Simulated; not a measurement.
**Stress against strain in ZnS**

```
CELL_PARAMETERS angstrom
0.00000 2.70465 2.70465
2.70465 0.00000 2.70465
2.70465 2.70465 0.00000
ATOMIC_POSITIONS crystal
Zn 0.00000 0.00000 0.00000
S 0.75000 0.75000 0.75000
```

Atoms are numbered in the order listed.

The cell is COD entry 9000107, as deposited and not checked against the literature; nothing was relaxed.

All numbers below come from DFT, PBE, all-electron LAPW, scalar-relativistic.

Sampling and basis: a Γ-centred 8×8×8 k mesh, Fermi–Dirac smearing of 0.01 eV, basis error target 0.25 meV/atom, no spin polarisation.

The strain is applied along the Cartesian axes of the cell as listed (the other components stay zero). Fractional coordinates are held (clamped ions).

σ is the change of stress from the unstrained cell, whose pressure is 1.39 GPa (positive in compression); in σ tension is positive, so slopes are stress–strain coefficients at that pressure.

Only quantities that a quadratic follows smoothly over the whole series are listed; rougher ones are left out.

| εxx = εyy | σzz (GPa) | σxx (GPa) |
| --- | --- | --- |
| -0.0300 | -4.40 | -5.63 |
| -0.0200 | -2.77 | -3.59 |
| -0.0100 | -1.31 | -1.72 |
| 0.0000 | 0.00 | 0.00 |
| 0.0200 | 2.22 | 3.02 |
| 0.0300 | 3.15 | 4.33 |

**Question.** Fit the series and read off the stiffness at zero strain.

**Answer.** Least-squares fits y = p0 + p1 x + p2 x² to the rows give σzz (GPa): p1 = 125, p2 = -700; σxx (GPa): p1 = 166, p2 = -730. So 2 C12 = 125 GPa and C11 + C12 = 166 GPa.

**Question.** One run, at εxx = εyy = 0.0100, is withheld. Predict its row.

**Answer.** The fits give 1.19, 1.59; the run gave 1.17, 1.57.

Run times: 7 timed runs behind this (inputs of 2 atoms) needed 17 to 22 s of wall time each (median 18 s), on one thread of Intel Xeon 6975P-C (Granite Rapids) or Intel Xeon Platinum 8488C (Sapphire Rapids), where recorded. Launch command of the longest: `dft run input.yaml --threads 1 --pin off --max-ram 3072MiB --backend cpu --events-out ev --progress --plain --runs-dir out`. Some hosts were shared, so the times are rough. The program was a development build.
